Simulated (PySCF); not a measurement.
# SnS2 (Berndtite-2T) (P-3m1) in PySCF: settings compared

The runs below take SnS2 (Berndtite-2T) through atomic charges, with LDA, PBE.

Everything below comes from runs of PySCF 2.14.0. Logs are shortened: lines on timing, memory, paths and dates and some standing lists are left out, and cuts for length are marked.

### Step 1. The crystal as given

It takes space group P-3m1 (No. 164, trigonal). The conventional cell has a = 3.639 Å, b = 3.639 Å, c = 5.868 Å, α = 90.00°, β = 90.00°, γ = 120.00°. Sn (site symmetry -3m) has 6 S at 2.56 Å as nearest neighbours. S (site symmetry 3m) has 3 Sn at 2.56 Å as nearest neighbours.

### Step 2. Atomic charges, LDA

Input file run.py:

```python
import json
import numpy as np
from pyscf.pbc import gto, scf, dft, df
from pyscf.pbc.tools import pyscf_ase
from ase import Atoms

atoms = Atoms(['Sn', 'S', 'S'],
              cell=[[3.639, 0.0, 0.0], [-1.8195, 3.1514664444, 0.0], [0.0, 0.0, 5.868]],
              scaled_positions=[[0.0, 0.0, 0.0], [0.6666666667, 0.3333333333, 0.75], [0.3333333333, 0.6666666667, 0.25]],
              pbc=True)
cell = pyscf_ase.cell_from_ase(atoms)
cell.basis = {'S': 'DZVP-MOLOPT-HYB-GTH-q6', 'Sn': 'DZVP-MOLOPT-HYB-GTH-q4'}
cell.pseudo = {'S': 'GTH-HYB-q6', 'Sn': 'GTH-HYB-q4'}
cell.ke_cutoff = 40  # hartree
cell.exp_to_discard = 0.05
cell.precision = 1e-08
cell.max_memory = 5040  # MB
cell.verbose = 4
cell.build()

res = {}
kpts = cell.make_kpts([2, 2, 1])
mf = dft.KRKS(cell, kpts, xc='LDA_X,LDA_C_PW')
mf = mf.density_fit()
mf.with_df._cderi_to_save = 'cderi.h5'
mf.with_df.build(j_only=False)
mf.grids = dft.gen_grid.UniformGrids(cell)
mf.conv_tol = 1e-07
mf.max_cycle = 60

mf.kernel()
res.update(converged=bool(mf.converged), e_tot=mf.e_tot, nelec=cell.nelectron, nao=cell.nao, mesh=list(map(int, cell.mesh)), a=cell.lattice_vectors().tolist(), coords=cell.atom_coords().tolist(),
           mo_energy=[np.real(x).tolist() for x in mf.mo_energy], mo_occ=[np.real(x).tolist() for x in mf.mo_occ])
res.update(kpts=cell.get_scaled_kpts(kpts).tolist())
res['parts'] = {k: float(np.real(v)) for k, v in mf.scf_summary.items() if np.isscalar(v)}
json.dump(res, open('results.json', 'w'))
if not mf.converged:
    raise SystemExit('SCF not converged')

print('levels (eV)')
for i, kp in enumerate(res['kpts'][:40]):
    print('k %7.4f %7.4f %7.4f  ' % tuple(kp), ' '.join('%.3f' % (x * 27.211386) for x in res['mo_energy'][i][:13]))

# Mulliken populations
dm, s = np.asarray(mf.make_rdm1()), np.asarray(mf.get_ovlp())
sites = cell.aoslice_by_atom()[:, 2:]
tot = np.einsum('kij,kji->i', dm, s).real / len(kpts)
res['mulliken'] = [cell.atom_charge(i) - tot[a0:a1].sum() for i, (a0, a1) in enumerate(sites)]
print('Mulliken charges', np.round(res['mulliken'], 5))
res['meta_lowdin'] = mf.mulliken_meta()[1].tolist()
res['done'] = True
json.dump(res, open('results.json', 'w'))
```

Potentials or basis: DZVP-MOLOPT-HYB/GTH-HYB (UZH) (potentials made for PBE0).

Command:

```
OMP_NUM_THREADS=4 python -u run.py > log
```

What it wrote:

```text
Discarded 0 diffused primitive functions, 0 contracted functions

PySCF version 2.14.0

[INPUT] verbose = 4
[INPUT] num. atoms = 3
[INPUT] num. electrons = 16
[INPUT] charge = 0
[INPUT] spin (= nelec alpha-beta = 2S) = 0
[INPUT] symmetry False subgroup None
[INPUT] Mole.unit = angstrom
[INPUT] Symbol           X                Y                Z      unit          X                Y                Z       unit  Magmom
[INPUT]  1 Sn     0.000000000000   0.000000000000   0.000000000000 AA    0.000000000000   0.000000000000   0.000000000000 Bohr   0.0
[INPUT]  2 S      1.819500000182   1.050488814695   4.401000000000 AA    3.438356683990   1.985136156692   8.316684674211 Bohr   0.0
[INPUT]  3 S     -0.000000000182   2.100977629705   1.467000000000 AA   -0.000000000344   3.970272313980   2.772228224737 Bohr   0.0

nuclear repulsion = -22.3862482097251
number of shells = 9
number of NR pGTOs = 108
number of NR cGTOs = 39
basis = {'S': 'DZVP-MOLOPT-HYB-GTH-q6', 'Sn': 'DZVP-MOLOPT-HYB-GTH-q4'}
ecp = {}
lattice vectors  a1 [6.876713367, 0.000000000, 0.000000000]
                 a2 [-3.438356684, 5.955408471, 0.000000000]
                 a3 [0.000000000, 0.000000000, 11.088912899]
dimension = 3
low_dim_ft_type = None
Cell volume = 454.131
exp_to_discard = 0.05
rcut = 31.876220693221004 (nimgs = [6 6 3])
precision = 1e-08
pseudo = {'S': 'GTH-HYB-q6', 'Sn': 'GTH-HYB-q4'}
ke_cutoff = 40
    = [21 21 33] mesh (14553 PWs)

******** <class 'pyscf.pbc.df.df.GDF'> ********
auxbasis = None
exp_to_discard = 0.05
len(kpts) = 4
ETB for S: l = 0, exps = 0.24748136473734 * 2^n , n = 0..3
ETB for S: l = 1, exps = 0.24748136473734 * 2^n , n = 0..3
ETB for S: l = 2, exps = 0.24748136473734 * 2^n , n = 0..3
ETB for S: l = 3, exps = 0.24748136473734 * 2^n , n = 0..3
ETB for S: l = 4, exps = 0.24748136473734 * 2^n , n = 0..3
ETB for Sn: l = 0, exps = 0.11322098718468 * 2^n , n = 0..3
ETB for Sn: l = 1, exps = 0.11322098718468 * 2^n , n = 0..3
ETB for Sn: l = 2, exps = 0.11322098718468 * 2^n , n = 0..3
ETB for Sn: l = 3, exps = 0.11322098718468 * 2^n , n = 0..3
ETB for Sn: l = 4, exps = 0.11322098718468 * 2^n , n = 0..3

WARN: Even tempered Gaussians are generated as DF auxbasis for  S Sn

Drop 0 primitive fitting functions
make aux basis, num shells = 60, num cGTOs = 300
auxcell.rcut 18.186879837143387

******** <class 'pyscf.pbc.df.rsdf_builder._RSGDFBuilder'> ********
mesh = [ 9  9 13] (1053 PWs)
ke_cutoff = 5.779021330039188
omega = 0.2959847227955613
exclude_d_aux = True
exclude_dd_block = True
j2c_eig_always = False
has_long_range = True

******** <class 'pyscf.pbc.dft.krks.KRKS'> ********
method = KRKS
initial guess = minao
damping factor = 0
level_shift factor = 0
DIIS = <class 'pyscf.scf.diis.CDIIS'>
diis_start_cycle = 1
diis_space = 8
diis_damp = 0
SCF conv_tol = 1e-07
SCF conv_tol_grad = None
SCF max_cycles = 60
direct_scf = True
direct_scf_tol = 1e-13

******** PBC SCF flags ********
N kpts = 4
Exchange divergence treatment (exxdiv) = ewald
    madelung (= occupied orbital energy shift) = 0.23292285853421538
    Total energy shift due to Ewald probe charge = -1/2 * Nelec*madelung = -1.86338286827
DF object = <pyscf.pbc.df.df.GDF object>
XC functionals = LDA_X,LDA_C_PW
small_rho_cutoff = 0
Uniform grid, mesh = [21 21 33]
Set gradient conv threshold to 0.000316228

******** <class 'pyscf.pbc.df.rsdf_builder._RSNucBuilder'> ********
mesh = [11 11 17] (2057 PWs)
ke_cutoff = 10.273815697847445
omega = 0.40634636510965955
exclude_d_aux = False
exclude_dd_block = True
j2c_eig_always = False
has_long_range = True
nelec by numeric integration = 15.999999999999632
init E= -23.9930182388232
  HOMO = 0.197072138142  LUMO = 0.244204518761  gap/eV = 1.28254
nelec by numeric integration = 15.999999999932136
cycle= 1 E= -23.861341944171  delta_E= 0.132  |g|= 0.199  |ddm|= 5.67
  HOMO = 0.179236064868  LUMO = 0.244623886463  gap/eV = 1.77929
nelec by numeric integration = 15.999999999933712
cycle= 2 E= -23.8499630807556  delta_E= 0.0114  |g|= 0.409  |ddm|= 0.986
  HOMO = 0.187178710558  LUMO = 0.241230405088  gap/eV = 1.47082
nelec by numeric integration = 15.999999999926281
cycle= 3 E= -23.8647142976175  delta_E= -0.0148  |g|= 0.036  |ddm|= 0.715
  HOMO = 0.188924228935  LUMO = 0.242654711375  gap/eV = 1.46208
nelec by numeric integration = 15.999999999927965
cycle= 4 E= -23.8648254461311  delta_E= -0.000111  |g|= 0.0108  |ddm|= 0.0945
  HOMO = 0.188802797887  LUMO = 0.242697378358  gap/eV = 1.46655
nelec by numeric integration = 15.999999999928102
cycle= 5 E= -23.8648326124349  delta_E= -7.17e-06  |g|= 0.00732  |ddm|= 0.0429
  HOMO = 0.188770022887  LUMO = 0.242655715278  gap/eV = 1.46630
nelec by numeric integration = 15.999999999928065
cycle= 6 E= -23.8648381329002  delta_E= -5.52e-06  |g|= 0.000454  |ddm|= 0.0194
  HOMO = 0.188768092315  LUMO = 0.242645293781  gap/eV = 1.46607
nelec by numeric integration = 15.999999999928043
cycle= 7 E= -23.8648381560439  delta_E= -2.31e-08  |g|= 7e-05  |ddm|= 0.00131
  HOMO = 0.188765780912  LUMO = 0.242644051728  gap/eV = 1.46610
nelec by numeric integration = 15.999999999928043
Extra cycle  E= -23.8648381558165  delta_E= 2.27e-10  |g|= 8.35e-05  |ddm|= 0.000311
converged SCF energy = -23.8648381558165
levels (eV)
k  0.0000  0.0000  0.0000   -8.996 -6.756 -0.767 4.464 4.464 4.627 4.627 5.137 6.717 8.626 10.379 10.379 14.726
k  0.0000  0.5000  0.0000   -6.956 -6.385 -2.075 0.454 2.203 2.379 3.871 4.728 6.603 9.437 11.175 11.689 12.836
k  0.5000 -0.0000  0.0000   -6.956 -6.385 -2.075 0.454 2.203 2.379 3.871 4.728 6.603 9.437 11.175 11.689 12.836
k  0.5000  0.5000  0.0000   -6.956 -6.385 -2.075 0.454 2.203 2.379 3.871 4.728 6.603 9.437 11.175 11.689 12.836
Mulliken charges [ 0.75701 -0.37847 -0.37854]
 ** Mulliken pop on meta-lowdin orthogonal AOs **
 ** Mulliken pop  **
pop of  0 Sn 5s           1.23270
pop of  0 Sn 6s           0.00231
pop of  0 Sn 5px          0.37121
pop of  0 Sn 5py          0.37121
pop of  0 Sn 5pz          0.14859
pop of  0 Sn 6px          0.08588
pop of  0 Sn 6py          0.08588
pop of  0 Sn 6pz          0.07455
pop of  0 Sn 5dxy         0.01210
pop of  0 Sn 5dyz         0.00874
pop of  0 Sn 5dz^2        0.00984
pop of  0 Sn 5dxz         0.00984
pop of  0 Sn 5dx2-y2      0.00874
pop of  1 S 3s            1.73414
pop of  1 S 4s            0.00460
pop of  1 S 3px           1.67933
pop of  1 S 3py           1.67932
pop of  1 S 3pz           1.56584
pop of  1 S 4px           0.02330
pop of  1 S 4py           0.02330
pop of  1 S 4pz           0.02620
pop of  1 S 3dxy          0.00531
pop of  1 S 3dyz          0.01913
pop of  1 S 3dz^2         0.00428
pop of  1 S 3dxz          0.01913
pop of  1 S 3dx2-y2       0.00531
pop of  2 S 3s            1.73414
pop of  2 S 4s            0.00460
pop of  2 S 3px           1.67934
pop of  2 S 3py           1.67934
pop of  2 S 3pz           1.56586
pop of  2 S 4px           0.02330
pop of  2 S 4py           0.02330
pop of  2 S 4pz           0.02620
pop of  2 S 3dxy          0.00531
pop of  2 S 3dyz          0.01913
pop of  2 S 3dz^2         0.00428
pop of  2 S 3dxz          0.01913
pop of  2 S 3dx2-y2       0.00531
 ** Mulliken atomic charges  **
charge of    0Sn =      1.57840
charge of    1S =     -0.78918
charge of    2S =     -0.78923
```

Wall time 67 s (4 threads of Intel Xeon at 2.50GHz (Skylake/Cascade Lake), shared host); peak memory 0.27 GiB.

Results:

* Free energy: -649.3953 eV
* Band gap on the k mesh: 1.47 eV, indirect (least direct gap 1.58 eV)
* Meta-löwdin charges: Sn +1.58; S -0.79 e

Caveat: the k mesh is coarse (spacing up to 1.07 Å⁻¹), so the values aren't converged; the density mesh is thin for the hardest basis functions, which adds noise to energies, forces and pressure; population charges move with the basis; spin-orbit coupling is left out, which moves the levels of the heavy elements; an odd mesh through Γ misses points on the zone boundary, where band edges often lie; the basis of atomic orbitals isn't converged, which shifts pressures, moduli and gaps.

### Step 3. Atomic charges, PBE

run.py: that of step 2 with these lines changed.

```diff
@@ -22,6 +22,5 @@
 kpts = cell.make_kpts([2, 2, 1])
-mf = dft.KRKS(cell, kpts, xc='LDA_X,LDA_C_PW')
+mf = dft.KRKS(cell, kpts, xc='pbe')
 mf = mf.density_fit()
-mf.with_df._cderi_to_save = 'cderi.h5'
-mf.with_df.build(j_only=False)
+mf.with_df._cderi = 'cderi.h5'  # three-centre integrals saved by an earlier run on this cell, basis and mesh
 mf.grids = dft.gen_grid.UniformGrids(cell)
```

Potentials or basis: DZVP-MOLOPT-HYB/GTH-HYB (UZH) (potentials made for PBE0).

Command:

```
OMP_NUM_THREADS=4 python -u run.py > log
```

Run time: 15 s. Hardware: 4 threads of Intel Xeon at 2.50GHz (Skylake/Cascade Lake), shared host; peak memory 0.32 GiB.

Results (log left out):

* Free energy: -651.1402 eV
* Band gap on the k mesh: 1.57 eV, indirect (least direct gap 1.71 eV)
* Meta-löwdin charges: Sn +1.59; S -0.80 e

Levels at points of the mesh, in eV from the valence-band top:
| k point | band 6 | band 7 | band 8 | band 9 | band 10 | band 11 |
| --- | --- | --- | --- | --- | --- | --- |
| (0.00, 0.00, 0.00) | -0.49 | -0.49 | 0.00 | 1.71 | 3.69 | 5.29 |
| (0.00, 0.50, 0.00) | -2.70 | -1.17 | -0.39 | 1.57 | 4.49 | 6.09 |
| (0.50, 0.00, 0.00) | -2.70 | -1.17 | -0.39 | 1.57 | 4.49 | 6.09 |
| (0.50, 0.50, 0.00) | -2.70 | -1.17 | -0.39 | 1.57 | 4.49 | 6.09 |

Caveat: the k mesh is coarse (spacing up to 1.07 Å⁻¹), so the values aren't converged; the density mesh is thin for the hardest basis functions, which adds noise to energies, forces and pressure; population charges move with the basis; spin-orbit coupling is left out, which moves the levels of the heavy elements; an odd mesh through Γ misses points on the zone boundary, where band edges often lie; the basis of atomic orbitals isn't converged, which shifts pressures, moduli and gaps.
